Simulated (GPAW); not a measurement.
Ge:

```xyz
8
Lattice="-3.4842 3.4842 3.4842 3.4842 -3.4842 3.4842 3.4842 3.4842 -3.4842" Properties=species:S:1:pos:R:3 pbc="T T T"
Ge    1.0414    1.0414    1.0414
Ge    2.4428    1.0414   -1.0414
Ge    1.0414   -1.0414    2.4428
Ge   -1.0414    2.4428    1.0414
Ge    2.4428    2.4428    2.4428
Ge    4.5256   -1.0414    1.0414
Ge   -1.0414    1.0414    4.5256
Ge    1.0414    4.5256   -1.0414
```

This isn't the form of Ge at room conditions, which is diamond.

| Property | Result |
| --- | --- |
| Program | GPAW 26.7.0 |
| Task | relaxation of cell and atoms |
| Functional | PBEsol |
| Dispersion | D3 |
| Potentials or basis | PAW data sets generated in the run's folder for this functional |
| Cutoff | 600 eV |
| Basis | pw |
| k mesh | 6 × 6 × 6 |
| Occupations | fermi-dirac, width 0.05 eV |
| Spin | no spin polarisation |

At the start: pressure -0.7 GPa; volume 21.15 Å³/atom.

**Question.** Where does the relaxation end?

**Answer.** Over 8 steps the energy falls by 2.9 meV/atom and the volume is 20.79 Å³/atom (-1.7 %); space group Ia-3 (No. 206, to 0.05 Å).

Step by step:
| step | energy change (eV) | largest force (eV/Å) | pressure (GPa) | volume (Å³) |
| --- | --- | --- | --- | --- |
| 1 | 0.0000 | 0.2252 | -0.68 | 169.18 |
| 2 | -0.0055 | 0.1811 | -0.72 | 169.10 |
| 3 | -0.0177 | 0.0006 | -0.86 | 168.62 |
| 4 | -0.0184 | 0.0194 | -0.83 | 168.44 |
| 5 | -0.0198 | 0.0466 | -0.67 | 167.89 |
| 6 | -0.0213 | 0.0530 | -0.40 | 167.17 |
| 7 | -0.0225 | 0.0328 | -0.09 | 166.51 |
| 8 | -0.0229 | 0.0083 | 0.02 | 166.36 |

Final structure:
```
Ge
1.0
    -3.46468    3.46468    3.46468
     3.46468   -3.46468    3.46468
     3.46468    3.46468   -3.46468
Ge
8
Direct
  0.29526 0.29526 0.29526
  0.00000 0.20474 0.50000
  0.20474 0.50000 0.00000
  0.50000 0.00000 0.20474
  0.70474 0.70474 0.70474
  0.00000 0.79526 0.50000
  0.79526 0.50000 0.00000
  0.50000 0.00000 0.79526
```

Caveat: the real-space grid changes only in steps as the cell moves; pairwise dispersion overbinds metals, which lowers pressure and volume.

Run time: the PBEsol+D3 cell relaxation behind this (8 atoms in its input) needed 16 min on one thread of Arm Neoverse V1. The host was shared with other jobs.
